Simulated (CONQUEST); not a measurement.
ZrRh:

```
Rh Zr
1.0
     3.28272    0.00000    0.00000
     0.00000    3.28272    0.00000
     0.00000    0.00000    3.28272
Rh Zr
1 1
Cartesian
  0.0000 0.0000 0.0000
  1.6414 1.6414 1.6414
```

The cell comes from a database or a generator and needn't be the stable form of this composition.

* Program: CONQUEST 1.3
* Task: single point
* Functional: PBE
* Potentials or basis: PseudoDojo NC PBE, DZP, grid cutoff 120 Ha
* k mesh: 8 × 8 × 8
* Occupations: fermi-dirac, width 0.05 eV
* Spin: no spin polarisation

On this cell: pressure 3.0 GPa; largest force zero by symmetry; band gap on the k mesh none (metal or under the smearing width).

The same run follows on a disturbed copy (atoms moved at random, drawn with an rms of 0.05 Å):

```xyz
2
Lattice="3.2827 0.0000 0.0000 0.0000 3.2827 0.0000 0.0000 0.0000 3.2827" Properties=species:S:1:pos:R:3 pbc="T T T"
Rh    3.2788    0.0144    3.2427
Zr    1.6434    1.6274    1.6221
```

Question: What does the disturbed cell give?

Answer: The energy (extrapolated to zero smearing) moves by +1.5 meV/atom; pressure 3.3 GPa; largest force 0.194 eV/Å; band gap on the k mesh none (metal or under the smearing width).

Forces on the atoms (eV/Å):
```
Rh   0.032 -0.154  0.105
Zr  -0.035  0.152 -0.115
```

Stress tensor (GPa, compression positive):
```
 3.28 -0.04 -0.02
-0.04  3.25  0.07
-0.02  0.07  3.34
```

The forces don't sum to zero, so they hold noise of the program's grid.

Caveats: the basis of atomic orbitals isn't converged, which shifts pressures, moduli and gaps.

Time and hardware: two timed runs behind this (PBE single point) took 2.8 min of wall time each, on one thread of Intel Xeon Platinum 8259CL (Skylake/Cascade Lake). Launch command: `OMP_NUM_THREADS=1 Conquest`. The hosts were shared with other jobs.
